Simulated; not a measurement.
Point defect: S on an As site in GaAs

Computed with DFT LDA, scalar-relativistic, plane waves, PAW. Settings: 420 eV cutoff, 3×3×3 k-mesh, Gaussian smearing of 0.02 eV, collinear spin in charge 0 alone.

Host crystal, relaxed:

```
Ga As
1.0
     0.00000    2.80169    2.80169
     2.80169    0.00000    2.80169
     2.80169    2.80169    0.00000
Ga As
1 1
Cartesian
  0.0000 0.0000 0.0000
  4.2025 4.2025 4.2025
```

Supercell of 16 atoms, rows in host cell vectors: 0 -2 2; 0 0 2; -2 0 2. Atoms relax at the host's cell from a start displaced at random by 0.06 Å near the defect, so other minima may exist. The cell is small, so energies carry finite-size errors of tenths of an eV. The host's Kohn–Sham gap is 0.49 eV. Charged cells are corrected for image charges with the computed static dielectric tensor (mean 15.8) and aligned with the host's potential at far atoms (alignment terms reach 0.25 eV; the program doubts the alignment in some charges, where it is up to 0.25 eV). No band-filling term is added, and the Fermi level counts from the host's valence band top.

Starting moments were lost in some runs.

Defect: S on an As site set at (0.750, 0.750, 0.750) of the host cell. Before relaxation its nearest neighbours are 4 Ga at 2.43 Å.

| charge | over the neutral state (eV) | moment (μB) | largest move (Å) | atoms near the site |
| --- | --- | --- | --- | --- |
| +1 | -0.53 | 0.00 | 0.04 | 4 Ga at 2.47 Å |
| 0 | 0.00 | 0.00 | 0.02 | 3 Ga at 2.44 Å, 1 Ga at 2.45 Å |

Among the charges computed the stable one is +1 at the valence band top and stays so across the gap. In charge 0 the extra carrier would gain by moving to a band edge of the host, so it isn't bound in the gap. In charge +1, 0 the cell has partly filled bands: a level of the defect may be part filled, the carrier may sit in the host's bands, or levels may cross between the k points, so transitions that involve it are doubtful. Without the alignment that the program doubts, the level (+1/0) would lie at 0.28 eV, inside the gap, so these runs don't decide whether the defect changes charge there.

Cost: 3 runs of about 20 core-minutes in all, on Intel Xeon Processor @ 2.10GHz (Emerald Rapids) (shared hosts).